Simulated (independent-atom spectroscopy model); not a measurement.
## Electron backscattering and penetration of Zr₂Ag

Material: Zr₂Ag, density 7.621 g/cm³ (from a cell in the Crystallography Open Database). Monte Carlo simulation with 6000 electron tracks, free-atom Dirac elastic cross sections and the Joy-Luo stopping power; no straggling, secondaries or channelling.

Input settings:

```yaml
task: "sem"
elements: ["Zr", "Ag"]
counts: [2, 1]
density: 7.621   # g/cm^3
beam_energy: [2, 7, 20]   # keV
tilt: 0   # deg
```

Beam tilt 0° from the normal.

```csv
beam (keV),backscatter coefficient,mean exit energy / beam energy,depth holding 99 % of tracks (nm),median deposition depth (nm),radius holding 90 % of exits (nm)
2,0.36,0.72,39,11,18
7,0.36,0.72,230,69,120
20,0.37,0.72,1200,370,670
```

Run: 1.2 s of CPU time on 1 thread of Intel(R) Xeon(R) Processor @ 2.60GHz (shared host), peak memory 0.87 GiB.
